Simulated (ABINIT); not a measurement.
TiSe:

```
Se Ti
1.0
     4.17836    0.00000    0.00000
     0.00000    4.17836    0.00000
     0.00000    0.00000    5.98442
Se Ti
2 2
Direct
  0.00000 0.50000 0.76056
  0.50000 0.00000 0.23944
  0.00000 0.00000 0.00000
  0.50000 0.50000 0.00000
```

The cell comes from a database or a generator and needn't be the stable form of this composition.

| Item | Value |
| --- | --- |
| Program | ABINIT 10.8.3 (patched build) |
| Task | single point |
| Functional | PBEsol |
| Potentials or basis | JTH PAW PBE v2.0 |
| Cutoff | 408 eV |
| k mesh | 7 × 7 × 5 |
| Occupations | fermi-dirac, width 0.05 eV |
| Spin | no spin polarisation |

On this cell: pressure -2.6 GPa; largest force 0.307 eV/Å; band gap on the k mesh none (metal or under the smearing width).

The same run follows on a disturbed copy (atoms moved at random, drawn with an rms of 0.05 Å):

```xyz
4
Lattice="4.1784 0.0000 0.0000 0.0000 4.1784 0.0000 0.0000 0.0000 5.9844" Properties=species:S:1:pos:R:3 pbc="T T T"
Se    0.0125    2.1057    4.5540
Se    2.0589   -0.0198    1.4180
Ti   -0.0068   -0.0008    0.0231
Ti    2.0926    2.1017    0.0341
```

Task: What does the disturbed cell give?

Result: The energy (extrapolated to zero smearing) moves by +3.7 meV/atom; pressure -2.3 GPa; largest force 0.529 eV/Å; band gap on the k mesh none (metal or under the smearing width).

Forces on the atoms (eV/Å):
```
Se  -0.081 -0.126  0.507
Se   0.218  0.288  0.078
Ti  -0.145  0.148 -0.252
Ti   0.008 -0.310 -0.333
```

Stress tensor (GPa, compression positive):
```
-2.71 -0.02  0.63
-0.02 -2.34  0.88
 0.63  0.88 -1.73
```

Caveats: the PAW data sets were made with another functional, which shifts forces and pressure a little; this functional lacks dispersion, which binds the layers, so the pressure and a relaxed spacing across them are unreliable (some runs).

Of two timed runs behind this (PBEsol single point; inputs of 4 atoms), the shorter took 59 s of wall time and the longer 3.6 min, on one thread of Arm Neoverse V2. Launch command: `abinit run.abi > log 2>&1`. The hosts were shared with other jobs, which can slow a run.
